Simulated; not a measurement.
## Gradients around a point defect in ZnO with Sn replacing Zn

Defect: Sn replacing Zn, neutral cell, 48 atoms; a supercell of ZnO (wurtzite type, P6_3mc) built from a structure deposited in the COD, with the ions relaxed around the defect (PBE).

```xyz
48
Lattice="6.4986 0.0000 0.0000 -4.8740 8.4419 0.0000 0.0000 0.0000 10.4114" Properties=species:S:1:pos:R:3 pbc="T T T"
Sn   -0.1566    1.9664    2.6847
Zn    0.0096    1.8701    7.7552
Zn   -1.6294    4.7008    2.5966
Zn   -1.6395    4.6944    7.7924
Zn   -3.2487    7.5257    2.6027
Zn   -3.2375    7.4776    7.8325
Zn    3.2194    1.8719    2.5986
Zn    3.2562    1.8977    7.8175
Zn    1.6738    4.7445    2.6001
Zn    1.6664    4.7034    7.7876
Zn   -0.0311    7.4363    2.6034
Zn    0.0054    7.4605    7.7912
Zn    1.6073    0.9473   -0.0597
Zn    1.7117    0.8817    5.2923
Zn    0.0099    3.7876   -0.1404
Zn    0.0284    3.7945    5.2721
Zn   -1.6272    6.5633    0.0035
Zn   -1.6147    6.5445    5.1950
Zn    4.8469    0.9092   -0.1263
Zn    4.8619    0.8961    5.2744
Zn    3.2551    3.7600    0.0063
Zn    3.2702    3.7302    5.1742
Zn    1.6246    6.5637    0.0031
Zn    1.6469    6.5693    5.1923
O     1.5679    0.9677    1.9550
O     1.6555    0.9128    7.2578
O     0.0452    3.9503    1.8326
O     0.0142    3.7784    7.2401
O    -1.6698    6.5564    1.9798
O    -1.6277    6.5586    7.1663
O     4.7096    0.8079    1.8450
O     4.8598    0.9131    7.2421
O     3.2552    3.7445    1.9877
O     3.2614    3.7436    7.1476
O     1.6352    6.6057    1.9810
O     1.6445    6.5703    7.1643
O     0.0568    1.8475    4.8851
O    -0.0218    1.8832    9.7601
O    -1.5960    4.6729    4.5777
O    -1.6499    4.7045    9.7622
O    -3.2249    7.4966    4.5760
O    -3.2505    7.5054    9.8071
O     3.2745    1.8435    4.5784
O     3.2245    1.8997    9.7875
O     1.6456    4.6879    4.5774
O     1.6648    4.7097    9.7561
O     0.0099    7.4911    4.5814
O    -0.0011    7.4587    9.7606
```

Atoms are numbered from 1 in the order listed; like atoms form one site, named after its first atom.

The defect sits at fractional position (0.1506, 0.2329, 0.2579).

All values are calculated (DFT, PBE, plane waves and PAW, scalar-relativistic, 420 eV cutoff, Γ-centred 3×2×2 k-points, Fermi–Dirac smearing 0.01 eV), not measured.

V_zz is the principal component of the electric field gradient with the largest magnitude, η = (V_xx − V_yy)/V_zz and C_Q = eQV_zz/h.

Moments used: Q(17O) = -25.58 mb; Q(67Zn) = 122.0 mb. A dash for C_Q marks nuclei without such a moment.

The last gradient column comes from a run on the pure host: its own cell of 4 atoms at the same lattice, PBE, 12×12×7 k-points, ions relaxed with PBE. Small differences can come from the two k-meshes. Its pressure is 5 GPa.

(1) What gradients do the nuclei at and around the defect feel?

Answers

(1) The run is not spin-polarised.

| site | atoms alike | distance (Å) | to the next image (Å) | V_zz (10²¹ V/m²) | η | C_Q (MHz) | V_zz (η) in the pure host |
| --- | --- | --- | --- | --- | --- | --- | --- |
| Sn | 1 | 0.00 | 6.50 | 1.70 | 0.26 | – | Zn 0.52 (0.00) |
| O25 | 1 | 2.12 | 4.93 | 1.25 | 0.04 | -0.772 | -0.27 (0.00) |
| O27 | 1 | 2.17 | 6.66 | -1.42 | 0.31 | 0.881 | -0.27 (0.00) |
| O31 | 1 | 2.17 | 5.07 | -1.43 | 0.11 | 0.884 | -0.27 (0.00) |
| O37 | 1 | 2.21 | 6.66 | -2.09 | 0.29 | 1.30 | -0.27 (0.00) |
| Zn3 | 1 | 3.11 | 5.72 | -1.01 | 0.73 | -2.97 | 0.52 (0.00) |
| Zn7 | 1 | 3.13 | 3.38 | 1.35 | 0.55 | 3.99 | 0.52 (0.00) |
| Zn20 | 1 | 3.17 | 5.75 | 1.55 | 0.79 | 4.57 | 0.52 (0.00) |
| Zn16 | 1 | 3.17 | 7.06 | 1.74 | 0.52 | 5.14 | 0.52 (0.00) |
| Zn19 | 1 | 3.35 | 5.84 | 2.42 | 0.37 | 7.13 | 0.52 (0.00) |
| Zn13 | 1 | 3.42 | 5.57 | 2.79 | 0.17 | 8.23 | 0.52 (0.00) |
| Zn6 | 1 | 6.19 | 6.29 | 0.57 | 0.88 | 1.69 | 0.52 (0.00) |
| O30 | 1 | 6.58 | 6.67 | 0.41 | 0.52 | -0.254 | -0.27 (0.00) |

The nearest sites are listed, then the nearest (where missing) and the farthest of each element, and those where the tensor moves most: 13 of 48 sites, with |V_zz| up to 2.40 on the others.

Against the pure host, among the host's own atoms, the gradient tensor moves most on Zn13 at 3.42 Å, by 2.27 along its most changed direction (V_zz from 0.52 to 2.79); on O30, the farthest listed (6.58 Å), it moves by 0.41. On O25, O27, O31, Zn3, Zn7, Zn20, Zn16 and O30 the largest value lies along another axis than in the host, so the two V_zz can't be compared directly.

The impurity has 4 O at 2.12–2.21 Å; also 1 O at 3.34 Å. Its isomer shift, from the density at the nucleus and a line fitted to measured compounds (rms miss 0.12 mm/s), is 2.77 mm/s against SnO₂, with ΔE_Q = -0.14 mm/s.

The defect repeats with the cell of 48 atoms, so it feels its images. Zn7, Zn6 and O30 lie about as near to a second image as to the first, so V_zz and η there (zeros too) aren't those beside a lone defect. The shape of the repeated cell lowers the symmetry of the defect's site from 3m to 1, so η and the spread among like neighbours partly reflect the cell. Without spin–orbit coupling (the program notes it for Sn) the gradients can shift by some per cent, and by up to a factor of two as the program warns. With a gap of 0.5 eV on this mesh, small gradients can still move by 0.1 × 10²¹ V/m² or more as the k-mesh gets denser. The cell keeps the host's lattice, and with the defect in it the PBE pressure is 8 GPa. Where η is near 1 the sign of V_zz means little.

Of two timed runs behind this (inputs of 4 to 48 atoms), the shorter took 39 s of wall time and the longer 2 min, on 1 to 4 threads of Arm Neoverse N1 or Intel Xeon 6975P-C (Granite Rapids). Launch command of the longer: `dft run input.yaml --threads 4 --pin off --max-ram 8192MiB --backend cpu --events-out ev --progress --plain --runs-dir out`. The machines were shared, so the times are rough. The program was a development build.
